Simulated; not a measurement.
**GaSb: the effect of functional**

GaSb:

```
Sb Ga
1.0
    -2.78967    2.78967    1.61164
     2.78967   -2.78967    1.61164
     2.78967    2.78967   -1.61164
Sb Ga
1 1
Cartesian
  0.0000 0.0000 0.0000
  0.0000 2.7897 0.8058
```

Measurements of this composition are mostly on another form, of space group No. 216.

The cell isn't the ideal one: volume scaled by 1.04.

Alike in all runs:

```yaml
Program: an electronic-structure code
Task: single point
Potentials_or_basis: all-electron LAPW, scalar-relativistic
Basis_error_allowed: 0.001 eV/atom
k_mesh: 10 × 10 × 10
Occupations: fermi-dirac, width 0.05 eV
Spin: no spin polarisation
```

```tsv
functional	cutoff	pressure (GPa)
LDA	221 eV (chosen from the basis error)	-5.8
PBEsol	221 eV (chosen from the basis error)	?
r2SCAN	220 eV (chosen from the basis error)	-3.3
```

What does the run with functional PBEsol give?

Pressure -4.6 GPa.

Runs at the PBE level aren't shown here.

Wall time of the runs with 2 atoms in the input: PBEsol single point, 47 s; LDA single point, 50 s; r2SCAN single point, 58 s. They ran on one thread of Arm Neoverse V1. This isn't a like-for-like benchmark. The hosts were shared, and the program was a development build.
